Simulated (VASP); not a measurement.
Here is a VASP 6.6.1 calculation.

The input INCAR:

```
ALGO = Fast
EDIFF = 1E-6
ENCUT = 520
GGA = PE
ISIF = 2
ISMEAR = 0
LASPH = T
LCHARG = F
LREAL = F
LWAVE = F
NBANDS = 18
NELM = 100
PREC = Accurate
SIGMA = 0.017
```

The input KPOINTS:

```
k-points
0
Gamma
  8 8 5
```

Contents of POSCAR:

```
HfS2
1.0
    3.6396641800      0.0000000000      0.0000000000
   -1.8198320900      3.1520416411      0.0000000000
    0.0000000000      0.0000000000      6.0555624700
Hf S
1 2
Direct
    0.0000000000      0.0000000000      0.0000000000
    0.3333333333      0.6666666667      0.2360479500
    0.6666666667      0.3333333333      0.7639520500
```

Potentials or basis: VASP PAW PBE potentials, release 64 (Hf_pv, S).

The run is started by

```console
$ cat potpaw_PBE.64/Hf_pv/POTCAR potpaw_PBE.64/S/POTCAR > POTCAR
$ mpirun -np 1 vasp_std > vasp.out
```

**Question.** What does it give for the pressure?

**Answer.** 1.3 GPa.

**Question.** What does it give for the largest force?

**Answer.** 0.149 eV/Å.

Forces in eV/Å, atoms in the order of the input:
```
Hf   0.000  0.000  0.000
S    0.000  0.000  0.149
S    0.000  0.000 -0.149
```

Caveat: spin-orbit coupling is left out, which moves the levels of the heavy elements; an odd mesh through Γ misses points on the zone boundary, where band edges often lie; this functional lacks dispersion, which binds the layers, so the pressure and a relaxed spacing across them are unreliable.

The gap isn't set beside the measured one, since this odd mesh misses points on the zone boundary.

The PBE single point behind this (3 atoms in its input) took 45 s on one MPI rank of Intel Xeon Platinum 8259CL (Skylake/Cascade Lake). The host was shared with other jobs.
